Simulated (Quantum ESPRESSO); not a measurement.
Crystal: ThH2.

```
Th H
1.0
    -2.05000    2.05000    2.51500
     2.05000   -2.05000    2.51500
     2.05000    2.05000   -2.51500
Th H
1 2
Direct
  0.00000 0.00000 0.00000
  0.25000 0.75000 0.50000
  0.75000 0.25000 0.50000
```

```yaml
Program: Quantum ESPRESSO 7.5
Task: single point
Functional: PBE
Potentials_or_basis: unnamed-code NC SR PBE actinides with PseudoDojo
Cutoff: 980 eV
Density_cutoff: 3918 eV
k_mesh: 9 × 9 × 9
Occupations: fermi-dirac, width 0.05 eV
Spin: no spin polarisation
```

On this cell: pressure -3.3 GPa; largest force under 0.003 eV/Å; band gap on the k mesh none (metal or under the smearing width).

The same run follows on a disturbed copy (atoms moved at random, drawn with an rms of 0.05 Å):

```
CELL_PARAMETERS angstrom
-2.05000 2.05000 2.51500
2.05000 -2.05000 2.51500
2.05000 2.05000 -2.51500
ATOMIC_POSITIONS crystal
Th 0.99535 0.99818 0.99911
H 0.24959 0.75115 0.50348
H 0.74608 0.25644 0.49273
```

Task: What does the disturbed cell give?

Result: The energy (extrapolated to zero smearing) moves by +1.3 meV/atom; pressure -3.2 GPa; largest force 0.142 eV/Å; band gap on the k mesh none (metal or under the smearing width).

Forces on the atoms (eV/Å):
```
Th   0.025 -0.038  0.123
H   -0.019 -0.043 -0.007
H   -0.006  0.081 -0.116
```

Stress tensor (GPa, compression positive):
```
-2.91  0.00 -0.05
 0.00 -3.60  0.46
-0.05  0.46 -3.17
```

Caveats: spin-orbit coupling is left out, which moves the levels of the heavy elements.

Of two timed runs behind this (PBE single point; inputs of 3 atoms), the shorter needed 3.3 min of wall time and the longer 17 min, on 2 threads of Arm Neoverse V1. Launch command of the longer: `OMP_NUM_THREADS=2 pw.x -in pw.in > pw.out`. The hosts were shared, so the times are rough.
